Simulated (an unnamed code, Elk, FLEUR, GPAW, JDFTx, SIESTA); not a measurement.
Ge: 7 runs at one level of theory

```
Ge
1.0
     0.00000    2.82891    2.82891
     2.82891    0.00000    2.82891
     2.82891    2.82891    0.00000
Ge
2
Cartesian
  4.2434 4.2434 4.2434
  2.8289 2.8289 2.8289
```

Alike in all runs: task equation of state; functional LDA; k mesh 8 × 8 × 8; occupations fermi-dirac, width 0.05 eV; no spin polarisation; no spin-orbit coupling. LDA stands for any of its common fits.

| program and potentials | plane-wave cutoff (eV) | notes | equilibrium volume (Å³/atom) | bulk modulus (GPa) |
| --- | --- | --- | --- | --- |
| SIESTA, files PseudoDojo sr-lda-0.4.1-standard, DZP (energy shift 0.003 Ry; two zetas on semicore shells) | - | atomic basis | 22.51 | 71.3 |
| unnamed code, all-electron LAPW, scalar-relativistic | - | - | 22.22 | 70.2 |
| GPAW, PAW data sets generated for this functional | 600 | - | 22.33 | 71.5 |
| FLEUR, all-electron, FLAPW | - | - | 22.20 | 70.1 |
| Elk, all-electron APW+lo, large basis | - | - | 22.22 | 70.1 |
| JDFTx, PseudoDojo-SR-LDA-0.4.1-standard | 1061 | - | 22.19 | 70.3 |
| JDFTx, PseudoDojo-SR-LDA-0.4.1-standard with smoothed tails | 1061 | - | 22.19 | 70.3 |

The equilibrium volume spans 22.19 (JDFTx, PseudoDojo-SR-LDA-0.4.1-standard) to 22.51 Å³/atom (SIESTA, files PseudoDojo sr-lda-0.4.1-standard, DZP (energy shift 0.003 Ry; two zetas on semicore shells)), with all-electron results at 22.20 to 22.22. The bulk modulus spans 70.1 (Elk, all-electron APW+lo, large basis) to 71.5 GPa (GPAW, PAW data sets generated for this functional), with all-electron results at 70.1 to 70.2. Rows in atomic bases carry the error of their basis and grid, which can be large.

Differences between rows come from potentials, basis sets and numerical settings, since the functional is the same but for its coding. Runs on potential files found faulty are left out.

Wall times with 2 atoms in the input, where recorded: LDA equation of state in the unnamed code, 92 s on one thread. Each time covers all that its run computed. The hosts were shared, so the times are rough. The unnamed code was a development build.
